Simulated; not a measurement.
**Sr₃ScB₃O₉: Coordination and ⁴⁵Sc quadrupole coupling**

Cell: an entry of the Crystallography Open Database (COD) whose atoms were relaxed with PBE, the cell held.

Space group R-3:H (No. 148); a = 12.1350, c = 9.1840 Å, γ = 120.00°.

| site | Wyckoff | site symmetry | x | y | z |
| --- | --- | --- | --- | --- | --- |
| Sr | 18f | 1 | 0.7070 | 0.8038 | 0.6419 |
| Sc7 | 3b | -3. | 0.0000 | 0.0000 | 0.5000 |
| Sc8 | 3a | -3. | 0.0000 | 0.0000 | 0.0000 |
| B | 18f | 1 | 0.1936 | 0.1370 | 0.7667 |
| O15 | 18f | 1 | 0.4889 | 0.7009 | 0.5277 |
| O21 | 18f | 1 | 0.6718 | 0.5984 | 0.5189 |
| O27 | 18f | 1 | 0.0528 | 0.1652 | 0.3807 |

One atom of each set is listed; the run and its k-mesh use a cell of 32 atoms with edges of 7.65, 7.65, 7.65 Å.

All values are calculated (DFT, PBE, plane waves and PAW, scalar-relativistic, 420 eV cutoff, Γ-centred 3×3×3 k-points, Fermi–Dirac smearing 0.02 eV), not measured.

Q(⁴⁵Sc) = -220.0 mb.

Question: Rank these Sc sites by |C_Q|, smallest first.
A. Sc8: 6 O at 2.14 Å
B. Sc7: 6 O at 2.08 Å

Answer: A (5.78 MHz, η = 0.00), B (7.10 MHz, η = 0.00).

An axis of threefold or higher order runs through Sc8 and Sc7, so V_zz lies along it and η is zero. Like point charges on the first shell alone (each adding as 1/d³) would give the same order.

The run behind this (32 atoms in its input) took 2.3 min (wall time) on one thread of Arm Neoverse V2. Launch command: `dft run input.yaml --threads 1 --pin off --max-ram 3072MiB --backend cpu --events-out ev --progress --plain --runs-dir out`. The host was shared, so the time is rough. The program was a development build.
